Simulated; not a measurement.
## ¹⁸¹Ta nuclear quadrupole resonance in Ta₂O₅

Cell: a Materials Project structure (computed, not necessarily an observed phase), taken as it stands.

```cif
data_Ta2O5
_symmetry_space_group_name_H-M 'Pmmn:1'
_symmetry_Int_Tables_number 59
_cell_length_a 3.8152
_cell_length_b 12.9677
_cell_length_c 3.8927
_cell_angle_alpha 90.000
_cell_angle_beta 90.000
_cell_angle_gamma 90.000
loop_
_atom_site_label
_atom_site_type_symbol
_atom_site_symmetry_multiplicity
_atom_site_Wyckoff_symbol
_atom_site_fract_x
_atom_site_fract_y
_atom_site_fract_z
Ta Ta 4 e 0.0000 0.6457 0.5428
O5 O 4 e 0.5000 0.6852 0.5033
O9 O 4 e 0.0000 0.3510 0.0127
O12 O 2 b 0.5000 0.0000 0.4919
```

One atom of each set is listed.

Level of theory: DFT, PBE, plane waves and PAW (field gradients read without the response of the frozen cores, which leaves them typically 4 to 6 % off), scalar-relativistic, 420 eV cutoff, Γ-centred 5×2×5 k-points, Fermi–Dirac smearing 0.02 eV.

¹⁸¹Ta: I = 7/2, Q = 3170 mb (year-2017 value). Static lattice, zero field.

(1) Predict the zero-field ¹⁸¹Ta lines of each site.

Answers

(1) For I = 7/2 and η = 0 the lines are |C_Q|/14 times 1, 2 and 3; η shifts the lowest up most.

```
site  atoms  V_zz (10²¹ V/m²)  C_Q (MHz)     η  line frequencies (MHz)
  Ta      4             -31.4      -2409  0.17     188.4, 339.3, 514.9
```

At this cell the PBE pressure is 7 GPa, so with PBE the cell would grow if it were relaxed. The entry's cell may itself be off. The largest force is 0.4 eV/Å, so the atoms aren't at the calculated equilibrium and relaxing them would move these values. Without spin–orbit coupling the gradients at and beside Ta can be off by some per cent, at some sites by more.

The run took 20 s of wall time (20 s of CPU time) and 0.56 GiB at its peak, on 1 thread of Intel Xeon Platinum 8259CL CPU @ 2.50GHz (Skylake/Cascade Lake) (x86_64; 16 cores open to the job, memory cap 3.0 GiB, no GPU), a shared host with a load of 0.6 a core.
